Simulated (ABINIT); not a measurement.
The system is Si.

```xyz
2
Lattice="0.0000 2.7219 2.7219 2.7219 0.0000 2.7219 2.7219 2.7219 0.0000" Properties=species:S:1:pos:R:3 pbc="T T T"
Si    2.7219    2.7219    2.7219
Si    4.0828    4.0828    4.0828
```

Base run:

| Quantity | Value |
| --- | --- |
| Program | ABINIT 10.8.3 (patched build) |
| Functional | HSE06 |
| Potentials or basis | PseudoDojo NC SR PBE v0.4.1 standard |
| Cutoff | 381 eV |
| k mesh | 6 × 6 × 6 |
| Occupations | fermi-dirac, width 0.05 eV |
| Spin | no spin polarisation |

Its results: band gap on the k mesh 1.19 eV, indirect (least direct gap 3.08 eV).

Problem. After a change of settings the same cell gave: band gap on the k mesh 2.27 eV, indirect (least direct gap 4.39 eV). Which change was it?
A. share of exact exchange from 0.15 to 0.35
B. share of exact exchange from 0.15 to 0.05
C. share of exact exchange from 0.15 to 0.25
D. share of exact exchange from 0.15 to 0.5

Solution. D.

Caveats: exact exchange is summed on a coarse mesh, which widens gaps by tenths of an eV; Libxc's HSE differs a little from that of other programs.

Time and hardware: 5 timed runs behind this (HSE06 single point; inputs of 2 atoms) needed 48 s to 2 min of wall time each (median 78 s), on 4 MPI ranks of Arm Neoverse V1. Launch command: `mpirun --bind-to none -np 4 abinit run.abi > log 2>&1`. The hosts were shared, so the times are rough.
